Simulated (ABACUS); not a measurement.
HfOs under changes of volume

One of the cells (16.990 Å³/atom); the others are scaled copies at fixed shape and fractional positions:

```xyz
2
Lattice="3.2390 0.0000 0.0000 0.0000 3.2390 0.0000 0.0000 0.0000 3.2390" Properties=species:S:1:pos:R:3 pbc="T T T"
Os    1.6195    1.6195    1.6195
Hf    0.0000    0.0000    0.0000
```

- Program: ABACUS 3.10.1
- Functional: PBE
- Potentials or basis: PseudoDojo NC SR 0.4.1 PBE standard
- Cutoff: 1007 eV
- Density cutoff: 4027 eV
- Basis: plane waves
- k mesh: 8 × 8 × 8
- Occupations: fermi-dirac, width 0.05 eV
- Spin: no spin polarisation

| volume (Å³/atom) | energy over the lowest point (meV/atom) | pressure (GPa) |
| --- | --- | --- |
| 15.971 | ? | ? |
| 16.311 | 44.98 | 15.0 |
| 16.651 | 18.89 | 9.4 |
| 16.990 | 4.25 | 4.3 |
| 17.330 | 0.00 | -0.3 |
| 17.670 | 5.04 | -4.4 |
| 18.010 | 18.42 | -8.1 |

**Question.** What does the run at 15.971 Å³/atom give?

**Answer.** Energy over the lowest point 83.42 meV/atom; pressure 21.2 GPa.

Worked out: A Birch-Murnaghan fit of order 3 (a polynomial in V^(-2/3)) to the other rows has its minimum at 17.31 Å³/atom with B0 = V·E''(V) = 225 GPa and B' = 4.4. It gives 83.94 meV/atom at 15.971 Å³/atom, against the run's 83.42, and -dE/dV = 21.6 GPa, against 21.2.

Energies are extrapolated to zero smearing.

Timing: 7 timed runs behind this (PBE equation of state; inputs of 2 atoms) took 8.8 to 10 s of wall time each (median 9.3 s), on 4 MPI ranks of Intel Xeon Platinum 8259CL (Skylake/Cascade Lake). Launch command: `OMP_NUM_THREADS=1 mpirun -np 4 abacus > log`. The hosts were shared with other jobs.
